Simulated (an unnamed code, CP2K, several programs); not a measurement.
## Many methods on one cell: YOF (R-3m)

A 6-atom cell of YOF started from a crystallographic database, relaxed with r2SCAN in the unnamed code, was computed with several methods. It is trigonal, R-3m (No. 166); a = 3.797 Å, c = 18.903 Å in the conventional setting, 13.11 Å³ an atom. Around Y lie 4 O at 2.26–2.27 Å and 4 F at 2.42–2.43 Å; around O lie 4 Y at 2.26–2.27 Å; around F lie 4 Y at 2.42–2.43 Å. The values are computed, spin-unpolarised, and not measurements.

```
CELL_PARAMETERS angstrom
1.89830 1.09598 6.30098
-1.89830 1.09598 6.30098
0.00000 -2.19196 6.30098
ATOMIC_POSITIONS crystal
Y 0.24153 0.24153 0.24153
Y 0.75847 0.75847 0.75847
O 0.12126 0.12126 0.12126
O 0.87874 0.87874 0.87874
F 0.36955 0.36955 0.36955
F 0.63045 0.63045 0.63045
```

Gaps and times are for a single point on this cell; volume and bulk modulus come from each method's own relaxation or energy curve at fixed shape, which is too stiff where a cell has free coordinates or axes. Times are rough, from shared hosts (Arm Neoverse N1), and each method has its own mesh and cell size. A double dagger marks a value from a curve with shape and coordinates held. Gaps from k meshes are read at a limited set of points (mesh, symmetry points, PBE's band edges), so each method's own least gap may be somewhat smaller. Minimal bases can be far off for gaps. d marks a direct gap, i an indirect one (no mark: not told apart), a dash a value that wasn't computed or didn't pass its checks.

```json
{"method": "light PBE (260 eV, its own mesh)", "kind": "light plane-wave", "gap (eV)": "5.06 d", "own volume (Å³/atom)": "–", "bulk modulus (GPa)": "–", "atoms computed": "6", "processor time": "2.8 s"}
{"method": "PBE", "kind": "semilocal", "gap (eV)": "5.02 d", "own volume (Å³/atom)": "13.41", "bulk modulus (GPa)": "138‡", "atoms computed": "6", "processor time": "16 s"}
{"method": "r2SCAN", "kind": "semilocal", "gap (eV)": "5.49 d", "own volume (Å³/atom)": "13.11", "bulk modulus (GPa)": "152‡", "atoms computed": "6", "processor time": "39 s"}
{"method": "PBE/SZV (CP2K)", "kind": "small basis", "gap (eV)": "4.29 d", "own volume (Å³/atom)": "13.33‡", "bulk modulus (GPa)": "158‡", "atoms computed": "6", "processor time": "–"}
{"method": "PBE/DZVP (CP2K)", "kind": "small basis", "gap (eV)": "5.02 d", "own volume (Å³/atom)": "13.40‡", "bulk modulus (GPa)": "141‡", "atoms computed": "6", "processor time": "–"}
```

Against r2SCAN (5.49 eV) the nearest gap at the points sampled is that of light PBE (260 eV, its own mesh) (-0.43 eV) and the farthest that of PBE/SZV (CP2K) (-1.21 eV). r2SCAN is only a yardstick of convenience: semilocal gaps usually lie below measured ones, which GLLB-SC and hybrids aim to mend.

Volumes against r2SCAN's: PBE +2.3 %.

Runs without a result: GLLB-SC (GPAW) (single point, out of time).

The runs are scalar-relativistic, without spin-orbit coupling.
